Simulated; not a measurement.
**HfBrN: ab initio molecular dynamics**

Method: DFT PBEsol, scalar-relativistic, plane waves, PAW. The runs took a 420 eV cutoff, a shifted (0.5, 0.5, 0.5 steps) 2×2×2 mesh and Fermi–Dirac smearing (0.22 eV). The mesh is coarse. Spin–orbit coupling is left out, which matters for the heavy elements here. No spin polarisation.

18 atoms, starting at 1.10 times the perfect crystal's volume (space group Pmmn, the cell as given, not relaxed at this level); Nosé–Hoover thermostat at 2600 K, fixed cell; 15 steps of 1 fs. The run is short and not equilibrated.

First frame:

```
Hf Br N
1.0
     3.67585    4.24938    0.00000
    -7.35169    4.24938    0.00000
     0.00000    0.00000    8.92303
Hf Br N
6 6 6
Direct
  0.66667 0.83333 0.10000
  0.33333 0.16667 0.10000
  0.00000 0.50000 0.10000
  0.50000 0.50000 0.90000
  0.16667 0.83333 0.90000
  0.83333 0.16667 0.90000
  0.83333 0.66667 0.33930
  0.50000 0.00000 0.33930
  0.16667 0.33333 0.33930
  0.33333 0.66667 0.66070
  0.00000 0.00000 0.66070
  0.66667 0.33333 0.66070
  0.83333 0.66667 0.95900
  0.50000 0.00000 0.95900
  0.16667 0.33333 0.95900
  0.33333 0.66667 0.04100
  0.00000 0.00000 0.04100
  0.66667 0.33333 0.04100
```

| Property | Result |
| --- | --- |
| Mean temperature over the second half | 2084 K |
| Mean pressure over the second half (kinetic part included) | -7.7 GPa |
| Mean potential energy above the perfect crystal (as given, at volume ratio 1; besides heat the difference comes from the volume, 10 % larger, and the crystal's own forces of up to 0.52 eV/Å and pressure of -2.0 GPa; its own run had another smearing, without effect beside its gap) | 149 meV/atom |
| Drift of the conserved energy over the run | 0.12 meV/atom |
| Mean-square drift of Br from first to last step (mean shift of all atoms removed) | 0.03 Å² |
| Mean-square drift of Hf from first to last step (mean shift of all atoms removed) | 0.01 Å² |
| Mean-square drift of N from first to last step (mean shift of all atoms removed) | 0.03 Å² |

Pair distribution functions g(r), second half of the run, up to half the cell's height:

```
r (Å) Br-Hf Hf-N
 1.85    0.0   0.0
 1.95    0.0   1.5
 2.05    0.0   5.8
 2.15    0.0   9.8
 2.25    0.0  19.2
 2.35    0.0   7.3
 2.45    0.0   1.5
 2.55    0.0   0.0
 2.65    3.0   0.0
```

Along the run (potential energy from its first value; pressure with the kinetic part):

| t (fs) | T (K) | ΔE_pot (meV/atom) | P (GPa) |
| --- | --- | --- | --- |
| 0.0 | 2600 | 0.0 | -8.8 |
| 1.0 | 2580 | 2.4 | -8.8 |
| 2.0 | 2552 | 5.9 | -8.8 |
| 3.0 | 2514 | 10.5 | -8.8 |
| 4.0 | 2470 | 15.9 | -8.7 |
| 5.0 | 2420 | 22.1 | -8.7 |
| 6.0 | 2365 | 28.7 | -8.6 |
| 7.0 | 2309 | 35.7 | -8.4 |
| 8.0 | 2251 | 42.7 | -8.3 |
| 9.0 | 2195 | 49.6 | -8.1 |
| 10.0 | 2141 | 56.2 | -8.0 |
| 11.0 | 2092 | 62.3 | -7.8 |
| 12.0 | 2048 | 67.7 | -7.6 |
| 13.0 | 2010 | 72.4 | -7.5 |
| 14.0 | 1979 | 76.3 | -7.3 |
| 15.0 | 1953 | 79.5 | -7.1 |

Cost: 1 run of about 11 core-minutes (earlier runs that led there not counted), on Arm Neoverse N1 (shared hosts).